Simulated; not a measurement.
Lattice dynamics at Γ of SiO2 (Fddd)

Perturbation theory with PBEsol on the PBEsol cell, ground state and force constants on a 6×6×6 mesh. The values are computed, spin-unpolarised, and not measurements.

It is orthorhombic, Fddd (No. 70); a = 4.731 Å, b = 9.479 Å, c = 14.780 Å in the conventional setting, 13.81 Å³ an atom. Around Si lie 4 O at 1.61–1.63 Å; around O lie 2 Si at 1.61 Å; around O lie 2 Si at 1.63 Å.

```yaml
crystal:
  lattice:
    - [0.00000, 4.73949, 7.38987]
    - [2.36556, 0.00000, 7.38987]
    - [2.36556, 4.73949, 0.00000]
  atoms:
    - { symbol: Si, position: [0.56310, 0.56310, 0.93690] }
    - { symbol: Si, position: [0.31310, 0.31310, 0.68690] }
    - { symbol: Si, position: [0.68690, 0.68690, 0.31310] }
    - { symbol: Si, position: [0.93690, 0.93690, 0.56310] }
    - { symbol: O, position: [0.62500, 0.12500, 0.62500] }
    - { symbol: O, position: [0.62500, 0.62500, 0.12500] }
    - { symbol: O, position: [0.62500, 0.62500, 0.62500] }
    - { symbol: O, position: [0.12500, 0.62500, 0.62500] }
    - { symbol: O, position: [0.18566, 0.81434, 0.18566] }
    - { symbol: O, position: [0.81434, 0.18566, 0.81434] }
    - { symbol: O, position: [0.43566, 0.06434, 0.43566] }
    - { symbol: O, position: [0.06434, 0.43566, 0.06434] }
```

Optical modes without the longitudinal term (negative means imaginary):
```tsv
ω (cm⁻¹)	degeneracy	IR intensity, summed over the level ((D/Å)²/amu)
-40	1	0.00
13	1	0.03
71	1	0.01
123	1	0.00
162	1	0.00
236	1	0.68
293	1	0.00
297	1	2.22
312	1	0.00
325	1	3.10
339	1	0.00
343	1	0.00
352	1	3.30
404	1	15.14
412	1	15.12
422	1	0.00
435	1	0.00
446	1	8.74
565	1	0.00
623	1	0.00
734	1	0.00
752	1	0.00
767	1	0.00
775	1	11.21
804	1	0.00
1026	1	56.12
1027	1	0.00
1032	1	46.70
1111	1	8.27
1111	1	55.80
1135	1	0.00
1149	1	18.04
1237	1	0.00
```

One optical level at Γ is imaginary (40i cm⁻¹, printed negative), so this structure is unstable at this level. Of the real levels 15 are infrared active, the strongest at 1026 cm⁻¹.

ε∞: 2.40, 2.34 and 2.40 along x, y and z. Born charges, averaged over directions: Si +3.40, O -1.75 to -1.65 e. The program notes that the ground state's band table doesn't vouch for all the bands that the response reads.

For comparison, on the r2SCAN cell the mean ε∞ is 2.27 with r2SCAN (ground state on 6×6×6; least gap 6.40 eV in its run on 6×6×6 and the special points).

Run times: 7 timed runs behind this took 4.5 to 90 s of wall time each (median 12 s), on one NVIDIA H100 GPU, with 2 threads of AMD EPYC 7R13 (Zen 3). For example: r2SCAN single point (12 atoms), 4.5 s; PBEsol relaxation (12 atoms), 4.7 s; PBE band structure (12 atoms), 6 s; PBE relaxation (12 atoms), 12 s; r2SCAN relaxation (12 atoms), 22 s; PBEsol phonon run, 81 s. Each time covers all that its run computed. The hosts were shared, and the program was a development build.
